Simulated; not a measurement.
## PH3O4: O-17 NMR of the central transition

Cell: a Materials Project structure (computed, not necessarily an observed phase), atoms as given.

Space group P2_1/c (No. 14); a = 5.8960, b = 4.9598, c = 11.1034 Å, β = 96.64°.

```csv
site,Wyckoff,site symmetry,x,y,z
H1,4e,1,0.2373,0.9548,0.0103
H5,4e,1,0.8583,0.4445,0.1734
H9,4e,1,0.4663,0.6030,0.1819
P,4e,1,0.2036,0.2858,0.1406
O17,4e,1,0.2711,0.1480,0.0220
O21,4e,1,0.9378,0.3135,0.1197
O25,4e,1,0.2871,0.1330,0.2556
O29,4e,1,0.3063,0.5753,0.1366
```

One atom of each set is listed.

Level of theory: DFT, PBE, plane waves and PAW, scalar-relativistic, 420 eV cutoff, Γ-centred 4×5×2 k-points, Fermi–Dirac smearing 0.02 eV.

O-17 has I = 5/2 and Q = -25.58 mb (Pyykkö 2018); at 9.4 T its Larmor frequency is ν₀ = 54.3 MHz. Only the quadrupole interaction is simulated: positions count from each site's isotropic chemical shift, and shift anisotropy, dipolar and J coupling are left out.

Q: What does the O-17 spectrum (static powder) show for each site?

A: 

```
site                               first shell  C_Q (MHz)     η  P_Q (MHz)  δ_QIS (ppm)  breadth (kHz)
 O17  1 H at 0.98 Å, 1 P at 1.57 Å, angle 118°      -8.26  0.76       9.03         -166           66.6
 O21  1 H at 1.03 Å, 1 P at 1.56 Å, angle 119°      -7.29  0.80       8.03         -131           53.0
 O25         1 P at 1.52 Å; also 2 H at 1.54 Å      -5.54  0.49       5.76        -67.6           25.5
 O29  1 H at 1.03 Å, 1 P at 1.56 Å, angle 117°      -7.26  0.75       7.91         -127           51.1
```

δ_QIS = −(ν_Q²/30ν₀²)[I(I+1) − 3/4](1 + η²/3) × 10⁶ ppm with ν_Q = 3|C_Q|/[2I(2I−1)]; it falls as 1/B₀² in ppm, and the breadth as 1/B₀ in kHz.

At O25 V_zz points along its bond to P (within 1°).

The largest force is 0.3 eV/Å, so the atoms aren't at the calculated equilibrium and relaxing them would move these values.

The run took 66 s of wall time (66 s of CPU time) and 0.76 GiB at its peak, on 1 thread of Arm Neoverse V1 (aarch64; 8 cores open to the job, memory cap 2.5 GiB, no GPU), a shared host with a load of 0.5 a core.
